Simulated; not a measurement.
Runs of the program on AgBr. Symmetry: Fm-3m, No. 225, cubic system. Conventional cell: a = 5.740 Å, b = 5.740 Å, c = 5.740 Å, α = 90.00°, β = 90.00°, γ = 90.00°. Around Ag (site symmetry m-3m) lie 6 Br at 2.87 Å. Br (site symmetry m-3m) has 6 Ag at 2.87 Å as nearest neighbours.

```tsv
task	level	potentials or basis	k mesh	cutoff (eV)	basis error allowed	gap on the mesh (eV)	pressure (GPa)	V0 of scaled cells (Å³/atom)	B0 (GPa)
single point	PBE0	all-electron PAW datasets made for the crystal	6 × 6 × 6	290	-	2.69	(c)	-	-
equation of state	PBEsol	all-electron LAPW, scalar-relativistic	8 × 8 × 8	-	0.001 eV/atom	-	-	22.84	52
equation of state	r2SCAN	all-electron LAPW, scalar-relativistic	8 × 8 × 8	-	0.001 eV/atom	-	-	(d)	45
single point	HSE06	all-electron PAW datasets made for the crystal	6 × 6 × 6	290	-	(b)	(a)	-	-
band structure	r2SCAN	all-electron LAPW, scalar-relativistic	8 × 8 × 8	214	0.001 eV/atom	1.30	1.1	-	-
single point	PBE	all-electron PAW datasets made for the crystal	6 × 6 × 6	260	-	0.67	2.3	-	-
```

Alike in all rows: no spin polarisation; cell as given; smearing fermi-dirac 0.05 eV.

Q: Fill in the values left out.

A: (a) 2.1; (b) 2.03; (c) 2.0; (d) 24.20.

A k mesh can miss the band edges, and the runs leave out spin-orbit coupling on Ag, Br.

The runs don't all hold the same shells in valence.

Wall times with 2 atoms in the input: PBE single point, 4.5 s; r2SCAN band structure, 19 s; PBEsol equation of state, 60 s; r2SCAN equation of state, 70 s; PBE0 single point, 4.5 min; HSE06 single point, 5.4 min. They ran on one thread of AMD EPYC 7R13 (Zen 3) or Arm Neoverse V1. Each time covers all that its run computed. The hosts were shared, so the times are rough. The program was a development build.
